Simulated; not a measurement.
# LaSe (Fm-3m): notebook

One crystal, LaSe, is run at these levels: PBEsol; tasks: phonons, elastic constants.

All numbers are computed with an electronic-structure code; they aren't measurements. Logs are shortened: lines on timing, memory, paths and dates and some standing lists are left out, and cuts for length are marked.

### Step 1. The structure

The structure is cubic, space group Fm-3m (No. 225). Conventional cell: a = 6.060 Å, b = 6.060 Å, c = 6.060 Å, α = 90.00°, β = 90.00°, γ = 90.00°. La (site symmetry m-3m) has 6 Se at 3.03 Å as nearest neighbours. Se (site symmetry m-3m) has 6 La at 3.03 Å as nearest neighbours.

### Step 2. Phonons, PBEsol

File input.yaml:

```yaml
crystal:
  lattice:
    - [0.0, 3.03, 3.03]
    - [3.03, 0.0, 3.03]
    - [3.03, 3.03, 0.0]
  atoms:
    - { symbol: La, position: [0.0, 0.0, 0.0] }
    - { symbol: Se, position: [0.5, 0.5, 0.5] }
hamiltonian:
  xc: pbesol
  pseudopotentials: { kind: paw }
kpoints:
  mp_grid: { grid: [6, 6, 6] }
scf:
  occupations: { method: fermi_dirac, width: 0.05 }
phonons:
  method: dfpt
  qmesh: [2, 2, 2]
  temperatures: { t_max: 1000, t_step: 100 }
  qpath:
    path:
      - [[0.0, 0.0, 0.0], [0.5, 0.0, 0.5], [0.5, 0.25, 0.75], [0.375, 0.375, 0.75], [0.0, 0.0, 0.0], [0.5, 0.5, 0.5], [0.625, 0.25, 0.625], [0.5, 0.25, 0.75], [0.5, 0.5, 0.5], [0.375, 0.375, 0.75]]
      - [[0.625, 0.25, 0.625], [0.5, 0.0, 0.5]]
    npoints: 8
```

Potentials or basis: built-in PAW.

Started as:

```bash
dft run input.yaml --threads 2 --pin off --max-ram 5632MiB --backend cpu --events-out ev --progress --plain --runs-dir out
```

The log of the run:

```text
Warning: RAYON_NUM_THREADS=2 ignored (pool sized by the plan → 2); use --threads N
Engine: dft, x86_64-unknown-linux-gnu
Pseudopotentials: kind: paw
Pseudopotential: La, paw, valence charge 11, recommended cutoff 420 eV (normal), La.paw
Pseudopotential: Se, paw, valence charge 16, recommended cutoff 420 eV (normal), Se.paw
Functional definition: PBEsol
  exchange = pbesol_x
  correlation = pbesol_c
Crystal: 2 atoms, lattice volume = 55.636 Å³
Basis set: ecut = 420 eV, 1067 PW (Γ), exchange–correlation on 60×60×60 points (8 copies of the dense FFT grid, shifted against one another)
Bands: 18, of which v1, the nominal top of the filled ones, is band 14 counted from 1 (13 counted from 0)
Symmetry: 48 space group operations
k-points: 16 of 216
Non-local potential: La, projectors of the file, l = 0: 3, l = 1: 2, l = 2: 2, l = 3: 3
Non-local potential: Se, projectors of the file, l = 0: 2, l = 1: 2, l = 2: 3, l = 3: 1
PAW form: soft (Blöchl's): semilocal exchange-correlation on the pseudo side does not see the compensation charge
PAW frozen core: La, regenerated for the run's functional, and the local potential with it (the file was generated under x = pbe(κ = 0.804, μ = 0.2195149727645171), c = pbe(β = 0.06672455060314922))
PAW frozen core: Se, regenerated for the run's functional, and the local potential with it (the file was generated under x = pbe(κ = 0.804, μ = 0.2195149727645171), c = pbe(β = 0.06672455060314922))
PAW one-centre angular grid: La, 590 points (default); XC on 64 Gauss nodes
PAW one-centre angular grid: Se, 590 points (default); XC on 64 Gauss nodes
Initial density: superposition of atomic densities (neutral atoms: chi_scale 0, normalization atom), corrected by the library's trained network
Initial wavefunctions: pseudopotential atomic-orbital guess
Functional: x = pbesol(κ = 0.804, μ = 0.12345679012345678), c = pbesol(β = 0.046)
SCF iter   1: F=—  HF=-11589.560530 eV  |F-HF|=—  |Δ(HF+E_count)|=         —  Δρ=2.30e-3  dr2=4.10e-3  ethr=1.77e-3  ⟨swp⟩=4.1  Hψ=1149  notcnv=0
preconditioner: auto → Kerker (q_TF=auto, 2.419 Å⁻¹)  [metal: Δε(μ)=0.030 eV  Ē_g=11.572 eV  σ=0.050 eV  W_gap=0.15  n_scr=14 (ndim 8)  ℏωp=19.3 eV  f_vac=0.000  D(μ)=0.97/eV (n_scr^D=0)]
SCF iter   2: F=—  HF=-11589.558669 eV  |F-HF|=—  |Δ(HF+E_count)|=   1.86e-3  Δρ=1.32e-3  dr2=1.33e-3  ethr=1.52e-5  ⟨swp⟩=2.7  Hψ=679  notcnv=0
SCF iter   3: F=—  HF=-11589.558419 eV  |F-HF|=—  |Δ(HF+E_count)|=   2.50e-4  Δρ=4.78e-4  dr2=1.97e-4  ethr=4.91e-6  ⟨swp⟩=2.1  Hψ=420  notcnv=0
SCF iter   4: F=—  HF=-11589.558390 eV  |F-HF|=—  |Δ(HF+E_count)|=   2.95e-5  Δρ=1.58e-4  dr2=1.37e-5  ethr=7.28e-7  ⟨swp⟩=2.0  Hψ=359  notcnv=0
SCF iter   5: F=—  HF=-11589.558390 eV  |F-HF|=—  |Δ(HF+E_count)|=   5.45e-7  Δρ=4.37e-5  dr2=1.26e-6  ethr=5.06e-8  ⟨swp⟩=2.1  Hψ=498  notcnv=0
SCF iter   6: F=—  HF=-11589.558389 eV  |F-HF|=—  |Δ(HF+E_count)|=   7.89e-7  Δρ=1.18e-5  dr2=1.02e-7  ethr=4.66e-9  ⟨swp⟩=2.0  Hψ=501  notcnv=0
SCF iter   7: F=—  HF=-11589.558389 eV  |F-HF|=—  |Δ(HF+E_count)|=   4.06e-9  Δρ=2.08e-6  dr2=1.76e-9  ethr=3.78e-10  ⟨swp⟩=2.0  Hψ=514  notcnv=0
SCF iter   8: F=—  HF=-11589.558389 eV  |F-HF|=—  |Δ(HF+E_count)|=   1.11e-9  Δρ=4.23e-7  dr2=5.91e-11  ethr=6.52e-12  ⟨swp⟩=2.0  Hψ=426  notcnv=0
SCF iter   9: F=-11589.558389 eV  HF=-11589.558389 eV  |F-HF|=3.64e-12  |Δ(HF+E_count)|=  2.36e-11  Δρ=6.22e-8  dr2=1.47e-12  ethr=1.00e-12  ⟨swp⟩=5.9  Hψ=1312  notcnv=0
SCF 1 converged in 9 iterations: F = -11589.558389 eV  dr2 = 1.47e-12
phonons: the bands overlap, so this run is a metal and interpolates without the dipole-dipole term. If the crystal is really an insulator or semiconductor, its LO-TO splitting is missing
NSCF: frozen V_eff on 16 k-points
NSCF: frozen V_eff on 30 k-points
DFPT response loops at q = (0, 0, 0) (fractional): preconditioner auto → Kerker (q_TF=auto, 2.419 Å⁻¹) (partly filled bands, converged f_vac=0.000); β = 1.00, the filter's whole step (`scf.mixing.beta` (0.50) is not read by the response loops under this deck's `scf.mixing.preconditioner`; to damp them name `kerker` or `kerker_dos`, under which they read `scf.mixing.beta`, and type it under 1.00, their step now; both keys bind the ground state too); Broyden in place of MSR1
NSCF: frozen V_eff on 136 k-points
DFPT response loops at q = (0, 0, -0.5) (fractional): mixed as the last ones told, above
NSCF: frozen V_eff on 92 k-points
DFPT response loops at q = (0, -0.5, -0.5) (fractional): mixed as the last ones told, above
SCF converged after 9 iterations
Free energy (F): -11589.558389 eV
Harris-Foulkes:  -11589.558389 eV  (|F-HF|=3.64e-12)
Internal energy: -11589.550586 eV  (E = F + TS)
E sigma→0 (E₀):  -11589.554488 eV
Entropy (-TS):   -0.007803 eV (-3.902 meV/atom)
Fermi energy:    12.120565 eV
--- Per-component energies (eV) ---
  E_band       = -380.684455
  E_kinetic    = 312.250171
  E_local      = -2814.014727  (includes V_loc(G=0)·N_el)
  E_nonlocal   = -494.846670
  E_hartree    = 1355.292597
  E_xc         = -242.752269
  E_vxc        = -246.823175  (∫ρ·V_xc dr)
  E_paw        = -7197.318036  (= ΣΔE_a)
  E_vpaw       = 152.165360  (= ΣTr[D̂ρ^β])
  E_aug_tail   = -0.000626  (compensation charges beyond the density's cutoff)
  E_ewald      = -2509.338985
  E_core_change = 1.177960  (= ΣΔE_core)
  E_smearing   = -0.007803  (= −TS)
  E_closure    = 0.000000  (closes the sum)
  Σ components = -11589.558389   (vs F -11589.558389, Δ=0.00e0)
--- Band table (eV; the first three rows and the last of 16) ---
  k-point 0: bands = ["-36.4502", "-36.4502", "-36.4409", "-36.4409", "-36.4409", "-21.1716", "-4.7414", "-4.7414", "-4.7414", "-2.0882", "9.1244", "9.1244", "9.1244", "12.1431", "12.1431", "12.1431", "13.0476", "13.0476"]
  k-point 1: bands = ["-36.4502", "-36.4502", "-36.4409", "-36.4408", "-36.4408", "-21.1589", "-5.0545", "-4.7505", "-4.7505", "-1.6961", "8.1843", "8.5984", "8.5984", "12.1068", "12.4941", "12.4941", "13.4403", "13.4403"]
  k-point 2: bands = ["-36.4502", "-36.4502", "-36.4408", "-36.4408", "-36.4408", "-21.1333", "-5.5316", "-4.7684", "-4.7684", "-1.0440", "6.9205", "7.8684", "7.8684", "12.4939", "13.1418", "13.1418", "13.6111", "13.6111"]
  k-point 15: bands = ["-36.4503", "-36.4501", "-36.4409", "-36.4408", "-36.4407", "-21.1040", "-5.1864", "-5.0891", "-5.0292", "-1.5764", "7.8522", "8.3123", "8.4901", "11.5209", "13.1598", "13.5170", "13.5702", "13.5974"]
--- Phonons (Γ-DFPT): 2 representative perturbations + reference (Σ response iterations 6) ---
  ASR residual: 5.609e-5 → 0.000e0 eV/Å²; symmetrization residual: 4.041e-6 eV/Å²
  ASR residual per site (eV/Å²): 5.61e-5 7.19e-6
  Γ frequencies (cm⁻¹): 0.00 0.00 0.00 181.58 181.58 181.58
--- Phonons (arbitrary-q DFPT): 3 irreducible q on the 2×2×2 mesh ---
  q = [0.0000, 0.0000, 0.0000] (star 1, of the zone-centre solve; hermiticity 1.32e-6, symmetrization 1.03e-11): -0.00 -0.00 -0.00 181.58 181.58 181.58
  q = [0.0000, 0.0000, -0.5000] (star 4, 2 solved perturbations on 68 of 216 k-point pairs; hermiticity 1.42e-13, symmetrization 1.42e-12): 97.14 103.62 103.62 150.39 150.39 157.86
  q = [0.0000, -0.5000, -0.5000] (star 3, 4 solved perturbations in 152 linear systems a pass and spin channel, the states on 46 of 216 k-point pairs; hermiticity 8.73e-7, symmetrization 1.75e-12): 67.25 67.25 74.66 165.98 170.44 170.44
  sum rule: each row above includes the acoustic sum rule's correction from the zone centre's row sums; it moved no ω² by more than (0.33 cm⁻¹)²
  mesh force constants: q→R imaginary residual 4.30e-17; ASR residual 5.609e-5 → 0.000e0 eV/Å²; symmetrization residual 5.329e-15 eV/Å²
  interpolated dispersion: 82 rows × 6 modes
  density of states and harmonic sums: on the 18×18×18 q-mesh, interpolated from the force constants of a 2×2×2 supercell (no non-analytic term)
  largest difference from the sums on the solved wave vectors: F 9.39e-2 eV, S 1.26e-4 and C_V 3.23e-5 eV/K
  zero-point energy: 0.045275 eV/cell   skipped modes (ω ≤ 0): 3   left out of the sums: 8.57e-5 of the cell's modes: C_V's classical limit lies that fraction below 3 k_B per atom; for a crystal, a wire or a layer, F and S can be off by more, and a phonons.interpolated_qmesh denser along its periods is the remedy for the sampling
```

It took 15 s on 2 threads of Intel Xeon 6975P-C (Granite Rapids), shared host; peak memory 0.61 GiB.

What came out:

| Item | Value |
| --- | --- |
| Free energy | -11589.5584 eV |
| Band gap on the k mesh | none (metal or under the smearing width) |
| Highest phonon frequency | 182 cm⁻¹ |

Levels at points of the mesh, in eV from the Fermi level:
| k point | band 11 | band 12 | band 13 | band 14 | band 15 | band 16 |
| --- | --- | --- | --- | --- | --- | --- |
| (0.00, 0.00, 0.00) | -3.00 | -3.00 | -3.00 | 0.02 | 0.02 | 0.02 |
| (0.00, 0.00, -0.50) | -5.71 | -4.54 | -4.54 | 0.86 | 1.23 | 1.23 |
| (0.00, -0.50, -0.50) | -3.78 | -3.18 | -3.18 | -1.88 | 1.36 | 1.37 |

Phonon frequencies in cm⁻¹ (negative: imaginary):
| q point | frequencies |
| --- | --- |
| (0.000, 0.000, 0.000) | 0 0 0 182 182 182 |
| (0.000, 0.000, -0.500) | 97 104 104 150 150 158 |
| (0.000, -0.500, -0.500) | 67 67 75 166 170 170 |

Caveat: the q mesh is small, so phonon branches between its points and thermal values are rough; the PAW data sets come from PBE, with cores solved anew for the run's functional, which leaves a small shift of forces and pressure; some levels weren't fully converged. The run has no spin-orbit coupling, so splittings on La are missing.

### Step 3. Elastic constants, PBEsol

File input.yaml:

```yaml
crystal:
  lattice:
    - [0.0, 3.03, 3.03]
    - [3.03, 0.0, 3.03]
    - [3.03, 3.03, 0.0]
  atoms:
    - { symbol: La, position: [0.0, 0.0, 0.0] }
    - { symbol: Se, position: [0.5, 0.5, 0.5] }
hamiltonian:
  xc: pbesol
  pseudopotentials: { kind: paw }
kpoints:
  mp_grid: { grid: [6, 6, 6] }
scf:
  occupations: { method: fermi_dirac, width: 0.05 }
output:
  forces: true
  stress: true
elastic:
  mode: relaxed_ion
  stencil: two_point
```

Potentials or basis: built-in PAW.

Started as:

```bash
dft run input.yaml --threads 2 --pin off --max-ram 5632MiB --backend cpu --events-out ev --progress --plain --runs-dir out
```

The log of the run:

```text
Warning: RAYON_NUM_THREADS=2 ignored (pool sized by the plan → 2); use --threads N
Engine: dft, x86_64-unknown-linux-gnu
Pseudopotentials: kind: paw
Pseudopotential: La, paw, valence charge 11, recommended cutoff 420 eV (normal), La.paw
Pseudopotential: Se, paw, valence charge 16, recommended cutoff 420 eV (normal), Se.paw
Functional definition: PBEsol
  exchange = pbesol_x
  correlation = pbesol_c
Crystal: 2 atoms, lattice volume = 55.636 Å³
Basis set: ecut = 420 eV, 1067 PW (Γ), exchange–correlation on 60×60×60 points (8 copies of the dense FFT grid, shifted against one another)
Bands: 18, of which v1, the nominal top of the filled ones, is band 14 counted from 1 (13 counted from 0)
[... 113 lines left out ...]
  dense FFT box of the reference and of every strained cell: 30×30×30
  strains applied: 11, 23; error gains: componentwise 1.00 (the most a stress slope's error grows in a printed constant), spectral 1.73 (1 for all six strains in a standard setting)
  C = ∂σ_k/∂η_j (tension-positive GPa; Voigt order 11 22 33 23 13 12):
       174.626     18.144     18.144     -0.000     -0.000      0.000
        18.144    174.626     18.144      0.000     -0.000     -0.000
        18.144     18.144    174.626     -0.000      0.000      0.000
         0.000     -0.000     -0.000     15.268      0.000     -0.000
         0.000     -0.000     -0.000     -0.000     15.268      0.000
         0.000     -0.000      0.000     -0.000     -0.000     15.268
  reference stress σ⁰ (GPa):      1.543      1.543      1.543      0.000     -0.000     -0.000
  C* (energy form; C + prestress term) asymmetry max|C*_kj − C*_jk| = 3.553e-15 GPa — a small one proves nothing (zero by symmetry where the batch's group is 432, −43m or m−3m); a large one is finite-difference/SCF noise where every solve meets its electron count
  moduli (Voigt/Reuss/Hill, GPa): K = 70.30/70.30/70.30   G = 40.46/22.52/31.49   E = 82.19   ν = 0.305
  mechanically stable: yes (min eigenvalue of sym C = 15.27 GPa)
  strain η (Voigt 11):  stress-route row diagonal C_11 = 174.63 GPa, energy-path curvature d²(F+E_count+ΔE)/dδ²/Ω₀ = 174.84 GPa
         δ    σ_11 (GPa)             F (eV)   n_scf  n_hpsi   n_pw
    -2.000e-3       1.1894      -11589.5593386       9   12114   1106   relax 0 steps, max|allowed force component| 7.10e-30 eV/Å
     2.000e-3       1.8879      -11589.5571965       7    9504   1109   relax 0 steps, max|allowed force component| 1.62e-29 eV/Å
  strain η (Voigt 23):  stress-route row diagonal C_44 = 15.27 GPa, energy-path curvature d²(F+E_count+ΔE)/dδ²/Ω₀ = 14.47 GPa
         δ    σ_23 (GPa)             F (eV)   n_scf  n_hpsi   n_pw
    -2.000e-3      -0.0305      -11589.5583788       8   17506   1113   relax 0 steps, max|allowed force component| 5.31e-29 eV/Å
     2.000e-3       0.0305      -11589.5583788       5   13902   1113   relax 0 steps, max|allowed force component| 1.48e-29 eV/Å
```

elastic.tsv:

```text
[... 16 lines left out ...]
6	3.8633388687e-29	-3.8633388128e-29	1.1210387715e-44	-1.0446710007e-47	-2.0893420014e-47	1.5267883780e1	-9.2644447322e-17	-9.2644447322e-17	-9.2644447322e-17	-1.0446710007e-47	-2.0893420014e-47	1.5267883780e1	-2.3994597254e-33	2.3994592802e-33	-4.8148248610e-35	4.8148248610e-35	-9.6296497219e-35	-1.0441913311e-2
```

elastic_members.tsv:

```text
# convention: tension-positive GPa; Voigt order 11 22 33 23 13 12; engineering shear strains; stresses and constants hold the Pulay correction, whose part of sigma0, of c and of each member's stress the lines and columns named pulay_correction_..._gpa give (of c_energy it is that of c and, on the columns of strains 1 to 3, that of sigma0; of a layer's constants it is that of c in the plane, times a tenth of its plane spacing in ang); where a line pulay_correction_withheld stands none holds it
[... 10 lines left out ...]
3	2.0000000000e-3	1.5435372124e0	1.5431977335e0	1.5431977335e0	3.0535784300e-2	1.5286333808e-15	-1.2507000388e-15	-1.1589558379e4	-1.1589554479e4	5	13902	1113	0	1.4791141973e-29	0.0000000000e0	-7.8254033901e-3	-7.8440776778e-3	-7.8440776778e-3	-2.0883739211e-5	-7.6336672293e-20	-2.1204631192e-20	-1.4285224800e-6	0.0000000000e0
```

It took 4.3 s on 2 threads of Intel Xeon 6975P-C (Granite Rapids), shared host; peak memory 0.43 GiB.

Results:

```
Free energy                     : -11589.5584 eV
Pressure                        : -1.5 GPa
Band gap on the k mesh          : none (metal or under the smearing width)
Elastic constants C11, C12, C44 : 175, 18, 15 GPa
Voigt bulk modulus              : 70 GPa
```

Levels at points of the mesh, in eV from the Fermi level:
| k point | band 9 | band 10 | band 11 | band 12 | band 13 | band 14 | band 15 | band 16 | band 17 | band 18 |
| --- | --- | --- | --- | --- | --- | --- | --- | --- | --- | --- |
| (0.00, 0.00, 0.00) | -16.86 | -14.21 | -3.00 | -3.00 | -3.00 | 0.02 | 0.02 | 0.02 | 0.93 | 0.93 |
| (0.00, 0.00, -0.50) | -16.90 | -12.87 | -5.71 | -4.54 | -4.54 | 0.86 | 1.23 | 1.23 | 1.52 | 1.52 |
| (0.00, -0.50, -0.50) | -17.07 | -14.04 | -3.78 | -3.18 | -3.18 | -1.88 | 1.36 | 1.37 | 1.48 | 1.48 |

Elastic tensor in Voigt notation (GPa, in the Cartesian axes of the cell as first typed):
```
175  18  18   0   0   0
 18 175  18   0   0   0
 18  18 175   0   0   0
  0   0   0  15   0   0
  0   0   0   0  15   0
  0   0   0   0   0  15
```

Caveat: elastic constants of metals need much finer meshes, so these are rough; the PAW data sets come from PBE, with cores solved anew for the run's functional, which leaves a small shift of forces and pressure.
